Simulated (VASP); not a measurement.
Runs of VASP 6.6.1 on FeSb2S4 (Berthierite). The structure is orthorhombic, space group Pnma (No. 62). The conventional cell has a = 11.401 Å, b = 3.758 Å, c = 14.148 Å, α = 90.00°, β = 90.00°, γ = 90.00°. Around Fe (site symmetry m) lie 6 S at 2.45 to 2.62 Å. Sb (site symmetry m) has 3 S at 2.49 to 2.59 Å as nearest neighbours. Sb (site symmetry m) has 3 S at 2.42 to 2.51 Å as nearest neighbours. Around S (site symmetry m) lie 1 Sb at 2.42 Å and 2 Fe at 2.50 Å. Around S (site symmetry m) lie 1 Fe at 2.45 Å and 2 Sb at 2.51 Å. S (site symmetry m) is surrounded by 1 Fe at 2.50 Å and 2 Sb at 2.59 Å. S (site symmetry m) has 1 Sb at 2.49 Å and 2 Fe at 2.62 Å as nearest neighbours. 

```tsv
level	potentials or basis	U	k mesh	cutoff (eV)	mesh quality	gap on the mesh (eV)	pressure (GPa)	moment (μB)	largest force (eV/Å)
PBEsol+U	VASP PAW PBE potentials, release 64 (Fe, Sb, S)	Fe d U = 4.0 eV	2 × 6 × 2	300	not flagged	0.85	-	16.00	(c)
LDA+U	VASP PAW LDA potentials, release 64 (Fe, Sb, S)	Fe d U = 4.0 eV	2 × 6 × 2	520	not flagged	(a)	-2.3	16.00	(d)
PBEsol+U	VASP PAW PBE potentials, release 64 (Fe, Sb, S)	Fe d U = 4.0 eV	2 × 6 × 2	520	not flagged	0.85	-0.3	16.00	0.35
PBEsol+U	VASP PAW PBE potentials, release 64 (Fe, Sb, S)	Fe d U = 4.0 eV	1 × 3 × 1	520	coarse	0.99	-0.1	16.00	0.28
LDA	VASP PAW LDA potentials, release 64 (Fe, Sb, S)	-	1 × 3 × 1	300	coarse	(b)	-	15.43	0.72
```

Alike in all rows: task electric field gradients; spin collinear, ferromagnetic start; cell as given; smearing fermi-dirac 0.02 eV.

Q: Estimate the missing entries.

A: (a) 0.76; (b) none; (c) 0.36; (d) 0.33.

Caveats: some runs use coarse meshes; only a ferromagnetic start was run, and an antiferromagnetic order may lie lower in energy; spin-orbit coupling is left out, which moves the levels of the heavy elements (some runs); the PAW data sets were made with another functional, which shifts forces and pressure a little (some runs); the cutoff is under 1.25 times the usual one of these potentials, so pressure, stress and relaxed cells hold a basis-set (Pulay) error (some runs); an odd mesh through Γ misses points on the zone boundary, where band edges often lie (some runs).

A k mesh can miss the band edges, and the runs leave out spin-orbit coupling on Sb.

Timing: 5 timed runs behind this (inputs of 28 atoms) took 4.7 min to 1.9 h of wall time each (median 45 min), on one MPI rank of Intel Xeon Platinum 8488C (Sapphire Rapids). Launch command: `mpirun -np 1 vasp_std > vasp.out`. The hosts were shared with other jobs.
